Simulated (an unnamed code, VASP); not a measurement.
## CdTe in VASP and in the unnamed code

```xyz
6
Lattice="4.4864 0.0000 0.0000 -2.2432 3.8853 0.0000 0.0000 0.0000 10.3767" Properties=species:S:1:pos:R:3 pbc="T T T"
Cd   -1.1094    1.9215    6.9178
Cd    1.1338    1.9638    0.0000
Cd    2.2187    0.0000    3.4589
Te   -1.1152    1.9317    1.7294
Te    1.1279    1.9537    5.1883
Te    2.2305    0.0000    8.6472
```

Alike in both runs: functional r2SCAN; k mesh 8 × 8 × 4; occupations gaussian, width 0.05 eV; no spin polarisation.

The unnamed code relaxed the structure, and its values are those at the end. VASP's run is a single point on that final structure, the one shown.

|  | VASP | unnamed code |
| --- | --- | --- |
| version | VASP 6.6.1 | unnamed code |
| potentials or method | VASP PAW PBE potentials, release 64 (Cd, Te) | scalar-relativistic, plane waves, PAW |
| plane-wave cutoff (eV) | 520 | 500 |
| valence electrons in the cell | 54 | 108 |

|  | VASP | unnamed code | unnamed code less VASP |
| --- | --- | --- | --- |
| gap on the k mesh at the Fermi level (eV) | 0.72 | 0.73 | +0.008 |
| least direct gap on the mesh (eV) | 0.92 | 0.93 | +0.011 |
| pressure (GPa) | 2.2 | 2.1 | -0.16 |

With one functional, cell and mesh, what is left measures potentials, basis and numerics. The two sets of potentials don't hold the same shells in valence.

Caveats: the PAW data sets were made with another functional, which shifts forces and pressure a little (VASP); spin-orbit coupling is left out, which moves the levels of the heavy elements. r2SCAN opens gaps a little over a GGA but as a rule still falls short of measured ones. A k mesh can miss the band edges.

How long it took:

|  | VASP | unnamed code |
| --- | --- | --- |
| wall time | not given | 63 s |
| run on | 1 core | 4 threads |
| processor | Intel Xeon Platinum 8488C (Sapphire Rapids) | Arm Neoverse V2 |
| launch command | `mpirun -np 1 vasp_std > vasp.out` | `dft run input.yaml --threads 4 --pin off --max-ram 10240MiB --backend cpu --events-out ev --progress --plain --runs-dir out` |

Each run was timed once on a host shared with other jobs, which can slow it. The unnamed code's time covers its whole relaxation, of 4 steps. The unnamed code was a development build.
